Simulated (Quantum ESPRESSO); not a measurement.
## Tl2S under changes of volume

One of the cells (28.710 Å³/atom); the others are scaled copies at fixed shape and fractional positions:

```
Tl S
1.0
     4.05000    0.00000    0.00000
    -2.02500    3.50740    0.00000
     0.00000    0.00000    6.06333
Tl S
2 1
Direct
  0.66667 0.33333 0.27420
  0.33333 0.66667 0.72580
  0.00000 0.00000 0.00000
```

The cell comes from a database or a generator and needn't be the stable form of this composition.

```yaml
Program: Quantum ESPRESSO 7.5
Functional: PBE
Potentials_or_basis: SSSP 1.3 efficiency PBE
Cutoff: 748 eV
Density_cutoff: 5987 eV
k_mesh: 8 × 8 × 5
Occupations: fermi-dirac, width 0.05 eV
Spin: no spin polarisation
```

| volume (Å³/atom) | energy over the lowest point (meV/atom) | pressure (GPa) | largest force (eV/Å) |
| --- | --- | --- | --- |
| 26.987 | 80.72 | 6.3 | 0.488 |
| 27.561 | 59.14 | 5.2 | 0.375 |
| 28.136 | 41.34 | 4.2 | 0.265 |
| 28.710 | 26.75 | 3.3 | 0.160 |
| 29.284 | 15.13 | 2.6 | 0.064 |
| 29.858 | ? | ? | ? |
| 30.432 | 0.00 | 1.1 | 0.103 |

Q: What does the run at 29.858 Å³/atom give?

A: Energy over the lowest point 6.26 meV/atom; pressure 1.8 GPa; largest force 0.024 eV/Å.

Worked out: A Birch-Murnaghan fit of order 3 (a polynomial in V^(-2/3)) to the other rows has no minimum within the range. It gives 6.33 meV/atom at 29.858 Å³/atom, against the run's 6.26, and -dE/dV = 2.1 GPa, against 1.8.

Energies are extrapolated to zero smearing.

Timing: 7 timed runs behind this (PBE single point; inputs of 3 atoms) took 97 s to 2 min of wall time each (median 1.9 min), on one thread of Arm Neoverse V1. Launch command: `OMP_NUM_THREADS=1 pw.x -in pw.in > pw.out`. The hosts were shared with other jobs.
